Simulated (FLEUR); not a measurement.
# MoRu (P-6m2) in FLEUR: further runs

The runs below take MoRu through single point, with PBEsol.

Everything below comes from runs of FLEUR MaX-R8.1 (later development tree). Logs are shortened: lines on timing, memory, paths and dates and some standing lists are left out, and cuts for length are marked.

## Step 1: Starting point

Symmetry: P-6m2, No. 187, hexagonal system. The conventional cell has a = 2.682 Å, b = 2.682 Å, c = 4.310 Å, α = 90.00°, β = 90.00°, γ = 120.00°. Around Ru (site symmetry -6m2) lie 6 Mo at 2.65 Å and 6 Ru at 2.68 Å. Around Mo (site symmetry -6m2) lie 6 Ru at 2.65 Å and 6 Mo at 2.68 Å.

The cell comes from a database or a generator and needn't be the stable form of this composition.

## Step 2: Single point, PBEsol

Input file inp.xml:

```xml
<?xml version="1.0" encoding="UTF-8" standalone="no"?>
<fleurInput fleurInputVersion="0.39">
   <comment>
      MoRu                                                                                                
   </comment>
   <calculationSetup>
      <cutoffs Kmax="4.43" Gmax="13.7" GmaxXC="13.7" numbands="0"/>
      <scfLoop itmax="60" minDistance="0.00001" maxIterBroyd="15" imix="Anderson" alpha="0.05" precondParam="0.0" spinf="2.0" sdNocoIR="T"/>
      <coreElectrons ctail="T" frcor="F" kcrel="0" coretail_lmax="0"/>
      <xcFunctional name="PBEs" relativisticCorrections="F"/>
      <magnetism jspins="1"/>
      <soc l_soc="F" theta="0.0" phi="0.0" spav="F"/>
      <expertModes spex="0" secvar="F"/>
      <geometryOptimization l_f="F" forcealpha="1.0" forcemix="BFGS" epsdisp="0.00001" epsforce="0.00001"/>
      <ldaU l_linMix="F" mixParam="0.05" spinf="1.0"/>
   </calculationSetup>
   <cell>
      <bzIntegration valenceElectrons="30.0" mode="hist" fermiSmearingEnergy="0.00183747">
         <kPointListSelection listName="default-1"/>
         <!-- k-points included here -->
         <xi:include xmlns:xi="http://www.w3.org/2001/XInclude" href="kpts.xml"> </xi:include>
      </bzIntegration>
      <!-- symmetry operations included here -->
      <xi:include xmlns:xi="http://www.w3.org/2001/XInclude" href="sym.xml"> </xi:include>
      <bulkLattice scale="1.0">
         <bravaisMatrix>
            <row-1>    5.0674224946073343     0.0000000000000000     0.0000000000000000</row-1>
            <row-2>   -2.5337112473036671     4.3885166120542118     0.0000000000000000</row-2>
            <row-3>    0.0000000000000000     0.0000000000000000     8.1440803489763365</row-3>
         </bravaisMatrix>
      </bulkLattice>
   </cell>
   <atomSpecies>
      <species name="Ruthenium (Ru)" element="Ru" atomicNumber="44">
[... 17 lines left out ...]
         <mtSphere radius="2.21" gridPoints="767" logIncrement="0.017"/>
         <atomicCutoffs lmax="9" lnonsphr="9"/>
         <electronConfig flipSpins="F">
            <coreConfig>(1s1/2) (2s1/2) (2p1/2) (2p3/2) (3s1/2) (3p1/2) (3p3/2) (3d3/2) (3d5/2)</coreConfig>
            <valenceConfig>(4s1/2) (4p1/2) (4p3/2) (5s1/2) (4d3/2) (4d5/2)</valenceConfig>
            <stateOccupation state="(5s1/2)" spinUp="0.500000" spinDown="0.500000"/>
            <stateOccupation state="(4d3/2)" spinUp="1.000000" spinDown="1.000000"/>
            <stateOccupation state="(4d5/2)" spinUp="1.500000" spinDown="1.500000"/>
         </electronConfig>
         <energyParameters s="5" p="5" d="4" f="4"/>
         <lo type="SCLO" l="0" n="4" eDeriv="0"/>
         <lo type="SCLO" l="1" n="4" eDeriv="0"/>
         <lo type="SCLO" l="1" n="4" eDeriv="1"/>
         <lo type="SCLO" l="2" n="4" eDeriv="2"/>
         <lo type="SCLO" l="3" n="4" eDeriv="2"/>
      </species>
   </atomSpecies>
   <atomGroups>
      <atomGroup species="Ruthenium (Ru)">
         <relPos label="                   1">1.000/3.000 -1.000/3.000 1.000/2.000</relPos>
         <force calculate="T" relaxXYZ="TTT"/>
      </atomGroup>
      <atomGroup species="Molybdenum (Mo)">
         <relPos label="                   2">-1.000/3.000 1.000/3.000 .0000000000</relPos>
         <force calculate="T" relaxXYZ="TTT"/>
      </atomGroup>
   </atomGroups>
   <output dos="F" band="F" slice="F">
      <checks vchk="F" cdinf="F"/>
      <bandDOS minEnergy="-.5*Htr" maxEnergy="0.5*Htr" sigma="0.015" storeEVData="T"/>
      <vacuumDOS vacdos="F" integ="F" star="F" nstars="0" locx1="0.0" locy1="0.0" locx2="0.0" locy2="0.0" nstm="0" tworkf="0.0"/>
      <unfoldingBand unfoldBand="F" supercellX="1" supercellY="1" supercellZ="1"/>
      <plotting iplot="0" polar="F">
         <plot TwoD="T" vec1="  1.0  0.0  0.0" vec2="  0.0  1.0  0.0" vec3="  0.0  0.0  1.0" zero="  0.0  0.0  0.0" file="plot"/>
      </plotting>
      <chargeDensitySlicing numkpt="0" minEigenval="0.0" maxEigenval="0.0" nnne="0" pallst="F"/>
      <specialOutput eonly="F"/>
      <moessbauerParams electricFieldGradient="T" isomerShift="T" coreHyperfine="T" valenceHyperfine="T"/>
      <magneticCircularDichroism mcd="F" energyLo="-10.0" energyUp="0.0"/>
   </output>
  <!-- We include the file relax.xml here to enable relaxations (see documentation) -->
  <xi:include xmlns:xi="http://www.w3.org/2001/XInclude" href="relax.xml"> <xi:fallback/> </xi:include>
</fleurInput>
```

Input file crystal.txt:

```
MoRu
&input cartesian=F /
2.6815645022  0.0000000000  0.0000000000
-1.3407822511  2.3223029808  0.0000000000
0.0000000000  0.0000000000  4.3096617245
1.8897261246
1.0 1.0 1.0

2
44 0.3333333333  0.6666666667  0.5000000000
42 0.6666666666  0.3333333334  0.0000000000

&kpt div1=11 div2=11 div3=6 gamma=T /
```

Potentials or basis: all-electron, FLAPW.

Command:

```sh
> inpgen -f crystal.txt -profile fastHighL
> # inp.xml edited to the form shown
> fleur_MPI
```

Log:

```text
Welcome to FLEUR        (www.flapw.de)
      MaX-Release 8.1          (www.max-centre.eu)

 ========== k-point set info ==========
 Selected k-point list: default-1
 k-point list type: mesh
 11 x 11 x 6
 Number of k points: 64

 ------------Calculation Setup---------------------------
 Number of MPI-tasks      :            1
 Number of PE/node        :            1
 Number of OMP-threads    :            1
 Most efficient MPI parallelization for:
           1           2           4           8          16          32          64
 Additional eigenvalue parallelization possible
 Number of basis functions:          352
 Approximate size of matrices (H+S) per k-point:         0.004 GB
 --------------------------------------------------------
 Iteration:     1   Distance:      18.35268711 me/bohr^3
 Iteration:     2   Distance:      16.20261517 me/bohr^3
 Iteration:     3   Distance:       8.46637661 me/bohr^3
 Iteration:     4   Distance:       4.83657247 me/bohr^3
 Iteration:     5   Distance:       4.70065633 me/bohr^3
 Iteration:     6   Distance:       0.98781318 me/bohr^3
 Iteration:     7   Distance:       1.92865324 me/bohr^3
 Iteration:     8   Distance:       0.20295989 me/bohr^3
 Iteration:     9   Distance:       0.26547299 me/bohr^3
 Iteration:    10   Distance:       0.03492442 me/bohr^3
 Iteration:    11   Distance:       0.03565142 me/bohr^3
 Iteration:    12   Distance:       0.00451381 me/bohr^3
 Iteration:    13   Distance:       0.00439402 me/bohr^3
 Iteration:    14   Distance:       0.00084597 me/bohr^3
 Iteration:    15   Distance:       0.00061409 me/bohr^3
 Iteration:    16   Distance:       0.00038703 me/bohr^3
 Iteration:    17   Distance:       0.00030483 me/bohr^3
 Iteration:    18   Distance:       0.00008777 me/bohr^3
 Iteration:    19   Distance:       0.00001949 me/bohr^3
 Iteration:    20   Distance:       0.00000509 me/bohr^3

 ********************************************************************
 Run finished successfully
 Stop message:
   all done
 ********************************************************************
```

It took 1.7 min on 1 thread of Intel Xeon Platinum 8259CL at 2.50GHz (Skylake/Cascade Lake), shared host; peak memory 0.07 GiB.

Results:

```
Free energy                                           : -233392.1908 eV
Band gap on the k mesh                                : none (metal or under the smearing width)
Valence electrons inside the program's atomic spheres : Ru 13.83; Mo 11.45 (radii Ru 2.21, Mo 2.21 bohr)
```

Levels at points of the mesh, in eV from the Fermi level:
```tsv
k point	band 11	band 12	band 13	band 14	band 15	band 16	band 17	band 18	band 19	band 20
(0.00, 0.00, 0.00)	-2.10	-2.10	-1.61	-0.42	-0.42	-0.41	-0.41	1.94	3.32	3.32
(0.00, 0.00, 0.50)	-2.33	-2.32	-2.32	-1.57	-1.50	-1.50	1.50	1.50	3.13	3.13
```

Core levels (eV from the Fermi level):
| atom | levels |
| --- | --- |
| 1 Ru | 1s1/2 -21909.3, 2s1/2 -3146.6, 2p1/2 -2907.7, 2p3/2 -2776.9, 3s1/2 -550.8, 3p1/2 -458.1, 3p3/2 -435.9, 3d3/2 -271.8, 3d5/2 -267.5 |
| 2 Mo | 1s1/2 -19796.8, 2s1/2 -2792.4, 2p1/2 -2569.0, 2p3/2 -2462.5, 3s1/2 -471.9, 3p1/2 -386.9, 3p3/2 -369.3, 3d3/2 -219.0, 3d5/2 -215.7 |

## Step 3: Single point, PBEsol

This run uses another cell than the first one, of 12.67 Å³/atom, 0.944 times its volume.

Changes to inp.xml since step 2:

```diff
@@ -26,5 +26,5 @@
          <bravaisMatrix>
-            <row-1>    5.0674224946073343     0.0000000000000000     0.0000000000000000</row-1>
-            <row-2>   -2.5337112473036671     4.3885166120542118     0.0000000000000000</row-2>
-            <row-3>    0.0000000000000000     0.0000000000000000     8.1440803489763365</row-3>
+            <row-1>    4.9717878311021693     0.0000000000000000     0.0000000000000000</row-1>
+            <row-2>   -2.4858939156455708     4.3056945639833701     0.0000000000000000</row-2>
+            <row-3>    0.0000000000000000     0.0000000000000000     7.9903816226836826</row-3>
          </bravaisMatrix>
@@ -34,3 +34,3 @@
       <species name="Ruthenium (Ru)" element="Ru" atomicNumber="44">
-         <mtSphere radius="2.21" gridPoints="767" logIncrement="0.017"/>
+         <mtSphere radius="2.21" gridPoints="753" logIncrement="0.017"/>
          <atomicCutoffs lmax="9" lnonsphr="9"/>
@@ -51,3 +51,3 @@
       <species name="Molybdenum (Mo)" element="Mo" atomicNumber="42">
-         <mtSphere radius="2.21" gridPoints="767" logIncrement="0.017"/>
+         <mtSphere radius="2.21" gridPoints="753" logIncrement="0.017"/>
          <atomicCutoffs lmax="9" lnonsphr="9"/>
```

Input file crystal.txt:

```
MoRu
&input cartesian=F /
2.6309568177  0.0000000000  0.0000000000
-1.3154784089  2.2784754404  0.0000000000
0.0000000000  0.0000000000  4.2283278612
1.8897261246
1.0 1.0 1.0

2
44 0.3333333333  0.6666666667  0.5000000000
42 0.6666666666  0.3333333334  0.0000000000

&kpt div1=11 div2=11 div3=6 gamma=T /
```

Potentials or basis: all-electron, FLAPW.

Command:

```sh
> inpgen -f crystal.txt -profile fastHighL
> # inp.xml edited to the form shown
> fleur_MPI
```

It took 92 s on 1 thread of Intel Xeon Platinum 8259CL at 2.50GHz (Skylake/Cascade Lake), shared host; peak memory 0.07 GiB.

Results (log left out):

```
Free energy                                           : -233391.8684 eV
Band gap on the k mesh                                : none (metal or under the smearing width)
Valence electrons inside the program's atomic spheres : Ru 13.93; Mo 11.56 (radii Ru 2.21, Mo 2.21 bohr)
```

Levels at points of the mesh, in eV from the Fermi level:
| k point | band 13 | band 14 | band 15 | band 16 | band 17 | band 18 |
| --- | --- | --- | --- | --- | --- | --- |
| (0.00, 0.00, 0.00) | -1.79 | -0.50 | -0.50 | -0.48 | -0.48 | 2.16 |
| (0.00, 0.00, 0.50) | -2.42 | -1.69 | -1.68 | -1.68 | 1.60 | 1.60 |

Core levels (eV from the Fermi level):
| atom | levels |
| --- | --- |
| 1 Ru | 1s1/2 -21909.3, 2s1/2 -3146.5, 2p1/2 -2907.6, 2p3/2 -2776.8, 3s1/2 -550.8, 3p1/2 -458.1, 3p3/2 -435.9, 3d3/2 -271.8, 3d5/2 -267.5 |
| 2 Mo | 1s1/2 -19796.6, 2s1/2 -2792.2, 2p1/2 -2568.8, 2p3/2 -2462.4, 3s1/2 -471.7, 3p1/2 -386.7, 3p3/2 -369.2, 3d3/2 -218.8, 3d5/2 -215.5 |

## Step 4: Single point, PBEsol

This run uses another cell than the first one, of 11.93 Å³/atom, 0.889 times its volume.

Changes to inp.xml since step 3:

```diff
@@ -26,5 +26,5 @@
          <bravaisMatrix>
-            <row-1>    4.9717878311021693     0.0000000000000000     0.0000000000000000</row-1>
-            <row-2>   -2.4858939156455708     4.3056945639833701     0.0000000000000000</row-2>
-            <row-3>    0.0000000000000000     0.0000000000000000     7.9903816226836826</row-3>
+            <row-1>    4.8723252769429157     0.0000000000000000     0.0000000000000000</row-1>
+            <row-2>   -2.4361626383769717     4.2195574653702295     0.0000000000000000</row-2>
+            <row-3>    0.0000000000000000     0.0000000000000000     7.8305309224721187</row-3>
          </bravaisMatrix>
@@ -34,3 +34,3 @@
       <species name="Ruthenium (Ru)" element="Ru" atomicNumber="44">
-         <mtSphere radius="2.21" gridPoints="753" logIncrement="0.017"/>
+         <mtSphere radius="2.21" gridPoints="737" logIncrement="0.017"/>
          <atomicCutoffs lmax="9" lnonsphr="9"/>
@@ -51,3 +51,3 @@
       <species name="Molybdenum (Mo)" element="Mo" atomicNumber="42">
-         <mtSphere radius="2.21" gridPoints="753" logIncrement="0.017"/>
+         <mtSphere radius="2.21" gridPoints="737" logIncrement="0.017"/>
          <atomicCutoffs lmax="9" lnonsphr="9"/>
```

Input file crystal.txt:

```
MoRu
&input cartesian=F /
2.5783235007  0.0000000000  0.0000000000
-1.2891617503  2.2328936508  0.0000000000
0.0000000000  0.0000000000  4.1437385135
1.8897261246
1.0 1.0 1.0

2
44 0.3333333333  0.6666666667  0.5000000000
42 0.6666666666  0.3333333334  0.0000000000

&kpt div1=11 div2=11 div3=6 gamma=T /
```

Command:

```sh
> inpgen -f crystal.txt -profile fastHighL
> # inp.xml edited to the form shown
> fleur_MPI
```

It took 79 s on 1 thread of Intel Xeon Platinum 8259CL at 2.50GHz (Skylake/Cascade Lake), shared host; peak memory 0.07 GiB.

The run converged. Its results:

| Quantity | Value |
| --- | --- |
| Free energy | -233391.2719 eV |
| Band gap on the k mesh | none (metal or under the smearing width) |
| Valence electrons inside the program's atomic spheres | Ru 14.05; Mo 11.69 (radii Ru 2.21, Mo 2.21 bohr) |

Levels at points of the mesh, in eV from the Fermi level:
```
           k point  band 12  band 13  band 14  band 15  band 16  band 17  band 18  band 19
(0.00, 0.00, 0.00)    -2.55    -2.00    -0.63    -0.63    -0.57    -0.57     2.45     3.76
(0.00, 0.00, 0.50)    -2.81    -2.49    -1.89    -1.89    -1.80     1.71     1.71     3.57
```

Core levels (eV from the Fermi level):
| atom | levels |
| --- | --- |
| 1 Ru | 1s1/2 -21909.2, 2s1/2 -3146.5, 2p1/2 -2907.6, 2p3/2 -2776.8, 3s1/2 -550.8, 3p1/2 -458.1, 3p3/2 -435.9, 3d3/2 -271.8, 3d5/2 -267.4 |
| 2 Mo | 1s1/2 -19796.4, 2s1/2 -2792.0, 2p1/2 -2568.6, 2p3/2 -2462.2, 3s1/2 -471.5, 3p1/2 -386.6, 3p3/2 -369.0, 3d3/2 -218.7, 3d5/2 -215.3 |

## Step 5: The runs side by side

| cell | gap on the mesh (eV) |
| --- | --- |
| P-6m2, 13.42 Å³/atom | none |
| P-6m2, 12.67 Å³/atom | none |
| P-6m2, 11.93 Å³/atom | none |

Alike in all rows: task single point; level PBEsol; potentials or basis all-electron, FLAPW; no spin polarisation; k mesh 11 × 11 × 6; smearing fermi-dirac 0.05 eV; kmax 4.43 1/bohr.

Every run on the cell as given and a fine mesh finds a metal.

Compare energies only between runs with the same functional and basis.
